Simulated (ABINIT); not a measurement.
**TaSe2 in ABINIT: convergence with pawecutdg**

Input of the first run (pawecutdg 19 Ha); the others differ in this setting and in those tied to it:

File run.abi:

```
# Pseudopotentials
pp_dirpath "./"
pseudos "Ta.GGA_PBE-JTH.xml, Se.GGA_PBE-JTH.xml"

# Structure
acell 3*1.0 Angstrom
rprim
     3.5098476785     0.0000000000     0.0000000000
    -1.7549238393     3.0396172530     0.0000000000
     0.0000000000     0.0000000000     6.5995988500
ntypat 2
znucl 73 34
natom 3
typat 1 2 2
xred
     0.0000000000     0.0000000000     0.0000000000
     0.3333333333     0.6666666667     0.2466072700
     0.6666666667     0.3333333333     0.7533927300

# Plane-wave basis
ecut 19.0
pawecutdg 19.0
pawxcdev 0

# k points
kptopt 1
ngkpt 9 9 4
nshiftk 1
shiftk 0.0 0.0 0.0

# Exchange and correlation
ixc 11

# Bands and occupations
nband 17
occopt 7
tsmear 0.05 eV

# SCF cycle
nstep 100
tolvrs 1.0e-9

# Output
iomode 3
prtwf 0
prtden 0
prteig 0
prtebands 0
enunit 2
```

Potentials or basis: JTH PAW PBE v2.0.

The run is started by

```sh
$ abinit run.abi > log 2>&1
```

The cell is a database's computed one.

Hardware: 1 thread of Arm Neoverse V1, with other jobs on the host.

**Question.** The values tried are 19 Ha, 22.8, 28.5, 34.2, 41.8, 51.3, 62.7, loosest first. From which on does the pressure stay within 0.1 GPa of the tightest run that finished?

**Answer.** From 28.5 on.

| pawecutdg | energy less the tightest run, at zero smearing (meV/atom) | pressure (GPa) | largest force (eV/Å) | SCF cycles | CPU time (s) | peak memory (GiB) |
| --- | --- | --- | --- | --- | --- | --- |
| 19 Ha | -2.59 | 1.55 | 0.298 | 14 | 57 | 0.14 |
| 22.8 | -3.23 | 1.11 | 0.294 | 14 | 57 | 0.14 |
| 28.5 | -0.20 | 1.24 | 0.308 | 14 | 58 | 0.14 |
| 34.2 | -1.56 | 1.23 | 0.307 | 15 | 61 | 0.15 |
| 41.8 | -0.09 | 1.16 | 0.307 | 15 | 62 | 0.15 |
| 51.3 | 0.07 | 1.20 | 0.307 | 15 | 61 | 0.17 |
| 62.7 | 0.00 | 1.22 | 0.307 | 15 | 61 | 0.18 |

Against the tightest run, the energy stays within 1 meV/atom from 41.8 on; the largest force stays within 0.005 eV/Å from 28.5 on. The tightest run that finished is the yardstick and may itself not be fully converged.

Caveat, for the tightest run too: this functional lacks dispersion, which binds the layers, so the pressure and a relaxed spacing across them are unreliable. Spin-orbit coupling is left out, which matters for the levels of Ta.
